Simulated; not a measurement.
# Response of LaP to small distortions

```xyz
2
Lattice="0.0000 3.0125 3.0125 3.0125 0.0000 3.0125 3.0125 3.0125 0.0000" Properties=species:S:1:pos:R:3 pbc="T T T"
La    0.0000    0.0000    0.0000
P     3.0125    3.0125    3.0125
```

Atoms are numbered in the order listed.

The cell is COD entry 1538844, as deposited and not checked against the literature; nothing was relaxed.

Spin–orbit coupling is left out, though it moves levels of the heavy atoms by tenths of an eV or more.

All numbers below come from DFT, PBE, PAW with the program's default frozen-core files, scalar-relativistic.

Numerical set-up: a Γ-centred 10×10×10 k mesh, Fermi–Dirac smearing of 0.05 eV, cutoff 420 eV, no spin polarisation.

The unchanged cell is at 1.02 GPa.

In a metal, stresses and small energies carry noise from the k mesh.

x, y and z are the Cartesian axes of the cell as listed; fractional coordinates follow a strain, and an engineering shear is twice the off-diagonal strain component.

With z strained by +1 % at fixed volume: energy change +1.8 meV/atom; stress change (xx, yy, zz, yz, xz, xy) 0.73, 0.73, -1.35, 0.00, 0.00, 0.00 GPa, compression positive.

**Question.** With this change (z strained by -3 % at fixed volume), what becomes of the energy and stress?

**Answer.** Energy change +17.7 meV/atom; stress change (xx, yy, zz, yz, xz, xy) -1.97, -1.97, 5.01, 0.00, 0.00, 0.00 GPa, compression positive.

**Question.** With this change (atom 2 (P) moved by (0.0000, 0.0000, 0.0500) Å), what becomes of the energy and stress and forces?

**Answer.** Energy change +1.5 meV/atom; stress change (xx, yy, zz, yz, xz, xy) -0.04, -0.04, 0.18, 0.00, 0.00, 0.00 GPa, compression positive; change of the force on P2 (0.000, 0.000, -0.121) eV/Å.

**Question.** What force constant does this one finite step give for P2 along its displacement (all its periodic images move with it)?

**Answer.** k = −ΔF·u/|u|² = 2.41 eV/Å², so the force pulls the atom back.

Run times: 4 timed runs behind this (inputs of 2 atoms) took 6.1 to 11 s of wall time each, on one thread (processor not recorded). The program was a development build.
